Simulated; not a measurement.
**ThN: equation of state**

One table from this session's results is given with a row withheld; the runs are named, their logs left out.

Program: an electronic-structure code. Level of theory: DFT PBEsol, scalar-relativistic. These are calculated values, not measurements.

**The system as given**

Symmetry: Fm-3m, No. 225, cubic system. Conventional cell: a = 5.170 Å, b = 5.170 Å, c = 5.170 Å, α = 90.00°, β = 90.00°, γ = 90.00°. Th (site symmetry m-3m) has 6 N at 2.58 Å as nearest neighbours. Around N (site symmetry m-3m) lie 6 Th at 2.58 Å.

As a file:

```xyz
2
Lattice="0.0000 2.5848 2.5848 2.5848 0.0000 2.5848 2.5848 2.5848 0.0000" Properties=species:S:1:pos:R:3 pbc="T T T"
Th    2.5848    2.5848    2.5848
N     0.0000    0.0000    0.0000
```

The cell is one relaxed in the Materials Project, used as it stands.

Atoms are numbered in the order of the input: Th1, N2.

Set-up of the first run:

File input.yaml:

```yaml
crystal:
  lattice:
    - [0.0, 2.5499081551, 2.5499081551]
    - [2.5499081551, 0.0, 2.5499081551]
    - [2.5499081551, 2.5499081551, 0.0]
  atoms:
    - { symbol: Th, position: [0.5, 0.5, 0.5] }
    - { symbol: "N", position: [0.0, 0.0, 0.0] }
kpoints:
  mp_grid: { grid: [12, 12, 12] }
scf:
  occupations: { method: fermi_dirac, width: 0.05 }
hamiltonian:
  xc: pbesol
  pseudopotentials: { kind: all_electron, lapw: { basis_error: 0.00025 } }
output:
  forces: true
  stress: true
  eigenvalues: true
```

Steps of the session up to this table: Volume × 0.96, LAPW; Volume × 0.96, PAW; Volume × 0.96, crystal datasets; Volume × 0.98, LAPW; Volume × 0.98, PAW; Volume × 1.02, LAPW; Volume × 1.02, PAW; Volume × 1.04, LAPW; Volume × 1.04, PAW; Volume × 1.04, crystal datasets.

One of the session's tables, all rows but one given; the rest of the session is left out.

It belongs to the step «The equation of state». 

| method | volume (Å³/atom) | pressure (GPa) |
| --- | --- | --- |
| LAPW | 16.580 | 2.93 |
| LAPW | 16.925 | -1.09 |
| LAPW | 17.270 | -4.72 |
| LAPW | 17.616 | -7.98 |
| LAPW | 17.961 | -10.90 |
| PAW | 16.580 | 2.84 |
| PAW | 16.925 | -1.19 |
| PAW | 17.270 | -4.81 |
| PAW | 17.616 | ? |
| PAW | 17.961 | -11.00 |
| crystal datasets | 16.580 | 2.93 |
| crystal datasets | 17.270 | -4.72 |
| crystal datasets | 17.961 | -10.90 |

**Question.** Estimate the row for PAW, 17.616.

The run gave: pressure (GPa): -8.07. In the column «pressure (GPa)» it lies between crystal datasets, 17.961 (-10.90) and LAPW, 17.616 (-7.98).

To keep in mind: Warnings in the runs' records: gradients without spin orbit, crystal datasets made.

Timing: 13 timed runs behind this (inputs of 2 atoms) needed 2.8 to 27 s of wall time each (median 9.3 s), on one thread (processor not recorded). The program was a development build.
